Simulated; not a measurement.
## BiSe under changes of volume

One of the cells (26.865 Å³/atom); the others are scaled copies at fixed shape and fractional positions:

```
Bi Se
1.0
     0.00000    2.99500    2.99500
     2.99500    0.00000    2.99500
     2.99500    2.99500    0.00000
Bi Se
1 1
Direct
  0.00000 0.00000 0.00000
  0.50000 0.50000 0.50000
```

Measurements of this composition are mostly on another form, of space group No. 164.

| Property | Result |
| --- | --- |
| Program | unnamed code |
| Functional | BLYP |
| Dispersion | D3(BJ) |
| Potentials or basis | all-electron LAPW, point nuclei |
| Cutoff | 198 eV (chosen from the basis error) |
| Basis error allowed | 0.001 eV/atom |
| k mesh | 8 × 8 × 8 |
| Occupations | tetrahedron |
| Spin | no spin polarisation |

```csv
volume (Å³/atom),energy over the lowest point (meV/atom),pressure (GPa)
25.253,81.00,9.4
25.791,53.65,7.4
26.328,?,?
26.865,17.25,4.0
27.403,7.03,2.5
27.940,1.43,1.2
28.477,0.00,0.0
```

Q: What does the run at 26.328 Å³/atom give?

A: Energy over the lowest point 32.59 meV/atom; pressure 5.6 GPa.

Worked out: A Birch-Murnaghan fit of order 3 (a polynomial in V^(-2/3)) to the other rows has its minimum at 28.40 Å³/atom with B0 = V·E''(V) = 60 GPa and B' = 4.3. It gives 32.62 meV/atom at 26.328 Å³/atom, against the run's 32.59, and -dE/dV = 5.4 GPa, against 5.6.

Energies are extrapolated to zero smearing.

Caveats: pairwise dispersion overbinds metals, which lowers pressure and volume; with tetrahedron occupations forces and stress needn't match the slope of the energy.

Timing: 7 timed runs behind this (BLYP+D3(BJ) single point; inputs of 2 atoms) took 11 to 12 s of wall time each (median 11 s), on one thread of Arm Neoverse V1. Launch command: `dft run input.yaml --threads 1 --pin off --max-ram 2560MiB --backend cpu --events-out ev --progress --plain --runs-dir out`. The hosts were shared, and the program was a development build.
